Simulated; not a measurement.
Molecular dynamics on a 2×2×2 supercell (32 atoms) of AlN (P6_3mc), relaxed with r2SCAN. Forces come from r2SCAN: a Nosé-Hoover thermostat at fixed volume, 300 K, steps of 1 fs. Computed, non-magnetic; the trajectory is short and the cell small, so nothing here is a converged average.

```yaml
crystal:
  lattice:
    - [6.2133890049, 0.0, 0.0]
    - [-3.1066945025, 5.3809527219, 0.0]
    - [0.0, 0.0, 9.9571771017]
  atoms:
    - { symbol: Al, position: [0.1666666667, 0.3333333333, -0.0003978021] }
    - { symbol: Al, position: [0.3333333333, 0.1666666667, 0.2496021979] }
    - { symbol: "N", position: [0.1666666667, 0.3333333333, 0.1903978021] }
    - { symbol: "N", position: [0.3333333333, 0.1666666667, 0.4403978021] }
    - { symbol: Al, position: [0.1666666667, 0.3333333333, 0.4996021979] }
    - { symbol: Al, position: [0.3333333333, 0.1666666667, 0.7496021979] }
    - { symbol: "N", position: [0.1666666667, 0.3333333333, 0.6903978021] }
    - { symbol: "N", position: [0.3333333333, 0.1666666667, 0.9403978021] }
    - { symbol: Al, position: [0.1666666667, 0.8333333333, -0.0003978021] }
    - { symbol: Al, position: [0.3333333333, 0.6666666667, 0.2496021979] }
    - { symbol: "N", position: [0.1666666667, 0.8333333333, 0.1903978021] }
    - { symbol: "N", position: [0.3333333333, 0.6666666667, 0.4403978021] }
    - { symbol: Al, position: [0.1666666667, 0.8333333333, 0.4996021979] }
    - { symbol: Al, position: [0.3333333333, 0.6666666667, 0.7496021979] }
    - { symbol: "N", position: [0.1666666667, 0.8333333333, 0.6903978021] }
    - { symbol: "N", position: [0.3333333333, 0.6666666667, 0.9403978021] }
    - { symbol: Al, position: [0.6666666667, 0.3333333333, -0.0003978021] }
    - { symbol: Al, position: [0.8333333333, 0.1666666667, 0.2496021979] }
    - { symbol: "N", position: [0.6666666667, 0.3333333333, 0.1903978021] }
    - { symbol: "N", position: [0.8333333333, 0.1666666667, 0.4403978021] }
    - { symbol: Al, position: [0.6666666667, 0.3333333333, 0.4996021979] }
    - { symbol: Al, position: [0.8333333333, 0.1666666667, 0.7496021979] }
    - { symbol: "N", position: [0.6666666667, 0.3333333333, 0.6903978021] }
    - { symbol: "N", position: [0.8333333333, 0.1666666667, 0.9403978021] }
    - { symbol: Al, position: [0.6666666667, 0.8333333333, -0.0003978021] }
    - { symbol: Al, position: [0.8333333333, 0.6666666667, 0.2496021979] }
    - { symbol: "N", position: [0.6666666667, 0.8333333333, 0.1903978021] }
    - { symbol: "N", position: [0.8333333333, 0.6666666667, 0.4403978021] }
    - { symbol: Al, position: [0.6666666667, 0.8333333333, 0.4996021979] }
    - { symbol: Al, position: [0.8333333333, 0.6666666667, 0.7496021979] }
    - { symbol: "N", position: [0.6666666667, 0.8333333333, 0.6903978021] }
    - { symbol: "N", position: [0.8333333333, 0.6666666667, 0.9403978021] }
kpoints:
  mp_grid: { grid: [3, 3, 2] }
hamiltonian:
  xc: r2scan
scf:
  occupations: { method: fermi_dirac, width: 0.026 }
md:
  ensemble: nvt_nose_hoover
  temperature: 300
  timestep: 1.0
  n_steps: 40
  initial_velocities: maxwell_boltzmann
  seed: 1666
```

Command: `dft run input.yaml --threads 4 --pin off --max-ram 3686MiB --backend cpu --events-out ev --progress --plain --runs-dir out`. It ended after 7.6 min on 4 threads of Arm Neoverse N1, with other jobs on the host; peak host memory 1.7 GiB.

| step | t (fs) | T (K) | free energy F from step 0 (meV/atom) | kinetic energy (meV/atom) | largest force (eV/Å) |
| --- | --- | --- | --- | --- | --- |
| 0 | 0 | 300 | 0.0 | 37.6 | 0.00 |
| 1 | 1 | 297 | 0.4 | 37.1 | 0.34 |
| 2 | 2 | 287 | 1.7 | 35.9 | 0.68 |
| 3 | 3 | 271 | 3.7 | 33.9 | 1.00 |
| 4 | 4 | 250 | 6.2 | 31.3 | 1.31 |
| 5 | 5 | 226 | 9.3 | 28.3 | 1.58 |
| 6 | 6 | 200 | 12.6 | 25.0 | 1.83 |
| 7 | 7 | 173 | 15.9 | 21.7 | 2.05 |
| 8 | 8 | 148 | 19.2 | 18.5 | 2.22 |
| 9 | 9 | 124 | 22.1 | 15.6 | 2.35 |
| 10 | 10 | 105 | 24.6 | 13.1 | 2.43 |
| 11 | 11 | 90 | 26.4 | 11.3 | 2.47 |
| 12 | 12 | 80 | 27.7 | 10.0 | 2.46 |
| 13 | 13 | 76 | 28.2 | 9.5 | 2.40 |
| 14 | 14 | 77 | 28.1 | 9.6 | 2.31 |
| 15 | 15 | 83 | 27.4 | 10.3 | 2.17 |
| 16 | 16 | 92 | 26.2 | 11.5 | 2.00 |
| 17 | 17 | 105 | 24.6 | 13.1 | 1.81 |
| 18 | 18 | 119 | 22.8 | 14.9 | 1.72 |
| 19 | 19 | 134 | 21.0 | 16.8 | 1.67 |
| 20 | 20 | 149 | 19.2 | 18.6 | 1.61 |
| 21 | 21 | 162 | 17.6 | 20.3 | 1.53 |
| 22 | 22 | 172 | 16.3 | 21.5 | 1.44 |
| 23 | 23 | 179 | 15.5 | 22.4 | 1.33 |
| 24 | 24 | 182 | 15.1 | 22.8 | 1.26 |
| 25 | 25 | 182 | 15.2 | 22.8 | 1.22 |

The temperature starts at 300 K, is lowest at step 13 (76 K, 13 fs) and ends at 182 K. The thermostat hasn't had time to restore it. The atoms start on their lattice sites with kinetic energy alone, so much of it first passes into potential energy. By the last step the atoms have moved 0.07 Å in the root mean square, the drift of the whole cell taken out, 0.11 Å at most. The job's limit cut the run after 25 of 40 steps.

Positions (Å) and forces (eV/Å) at step 25:
```
Al   0.076   1.793  -0.060    -0.708  -0.234   0.911
Al   1.521   0.875   2.506     0.040   0.136  -0.199
N   -0.005   1.781   1.893     0.093   0.487  -0.109
N    1.600   0.975   4.403    -0.338  -0.237  -0.179
Al  -0.006   1.826   4.950     0.168  -0.219   0.309
Al   1.477   0.906   7.453     0.483  -0.068   0.219
N   -0.091   1.783   6.870     0.339   0.091  -0.225
N    1.609   0.895   9.366    -0.051  -0.400  -0.094
Al  -1.554   4.451   0.079     0.096   0.619  -1.043
Al   0.021   3.608   2.517    -0.220  -0.668  -0.680
N   -1.589   4.446   1.944     0.503   0.068   0.153
N    0.038   3.624   4.394    -0.135  -0.012  -0.020
Al  -1.485   4.565   4.954    -0.741  -0.320   0.250
Al  -0.068   3.582   7.422     0.364   0.146   0.335
N   -1.595   4.505   6.850     0.119  -0.032  -0.048
N   -0.030   3.577   9.329     0.351   0.082   0.307
Al   3.181   1.789   0.004    -0.578  -0.390  -0.233
Al   4.639   0.880   2.442     0.676  -0.005   0.161
N    3.084   1.736   1.890     0.046   0.284   0.055
N    4.666   0.931   4.346     0.026  -0.107   0.285
Al   3.158   1.868   5.004    -0.333  -0.514  -0.258
Al   4.573   0.871   7.479     0.707   0.007   0.146
N    3.061   1.795   6.880     0.005   0.093   0.133
N    4.724   0.865   9.387    -0.539   0.020  -0.352
Al   1.552   4.426  -0.019     0.057   0.577   0.045
Al   3.094   3.495   2.526     0.006   0.957  -0.501
N    1.576   4.467   1.876    -0.286  -0.410   0.386
N    3.154   3.636   4.395    -0.104  -0.021   0.081
Al   1.582   4.520   4.954     0.167   0.093   0.483
Al   3.095   3.584   7.469    -0.229   0.210   0.028
N    1.522   4.471   6.874    -0.042  -0.041  -0.144
N    3.125   3.578   9.379     0.056  -0.192  -0.203
```
